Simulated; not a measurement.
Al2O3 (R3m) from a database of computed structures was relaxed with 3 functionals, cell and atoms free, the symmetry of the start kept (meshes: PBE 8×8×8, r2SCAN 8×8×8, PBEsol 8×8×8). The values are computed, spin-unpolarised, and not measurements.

The PBEsol result:
Space group R3m:H (No. 160). a = 3.016 Å, b = 3.016 Å, c = 17.324 Å, α = 90.00°, β = 90.00°, γ = 120.00°
```
atom  site  symmetry       x       y       z
  Al    3a        3m  0.6667  0.3333  0.1404
  Al    3a        3m  0.0000  0.0000  0.3067
   O    3a        3m  0.6667  0.3333  0.3051
   O    3a        3m  0.3333  0.6667  0.0846
   O    3a        3m  0.0000  0.0000  0.1935
```

The symmetry is R3m (No. 160, trigonal); conventional cell a = 3.016 Å, c = 17.324 Å, 9.10 Å³ an atom. Al is surrounded by 6 O at 1.97–1.99 Å; Al is surrounded by 5 O at 1.74–1.96 Å; O is surrounded by 3 Al at 1.74 Å; O is surrounded by 4 Al at 1.93–1.99 Å; O is surrounded by 4 Al at 1.96–1.97 Å.

(1) Order the functionals by the relaxed volume, smallest first.
A. PBEsol
B. r2SCAN
C. PBE

(2) What lattice does r2SCAN give?

(3) How does the cell change with PBE?

(4) Held at the r2SCAN cell, what mean stress does PBE find, and does its sign point to its own minimum?

Results:

(1) B (9.03 Å³/atom), A (9.10 Å³/atom), C (9.31 Å³/atom).

(2) a = 3.003 Å, c = 17.340 Å; the volume differs by -0.8 % from PBEsol's. Al has 6 O at 1.96–1.98 Å; Al has 5 O at 1.73–1.96 Å; O has 3 Al at 1.73 Å (further sites aren't listed).

(3) a = 3.035 Å, c = 17.505 Å; the volume differs by +2.3 % from PBEsol's. Al has 6 O at 1.98–2.01 Å; Al has 5 O at 1.75–1.98 Å; O has 3 Al at 1.75 Å (further sites aren't listed).

(4) Yes. PBE +7.00 GPa, and its relaxed volume is +3.1 % from r2SCAN's. Compression counts positive, so a positive stress asks for a larger cell.

Wall times with 5 atoms in the input: PBE band structure, 1.6 s; PBE relaxation, 4.3 s; PBEsol relaxation, 4.6 s; r2SCAN relaxation, 8.7 s. They ran on 4 threads of Intel Xeon 6975P-C (Granite Rapids). Launch command: `dft run input.yaml --threads 4 --pin off --max-ram 6451MiB --backend cpu --events-out ev --progress --plain --runs-dir out`. Each time covers all that its run computed. The hosts were shared with other jobs. The program was a development build.
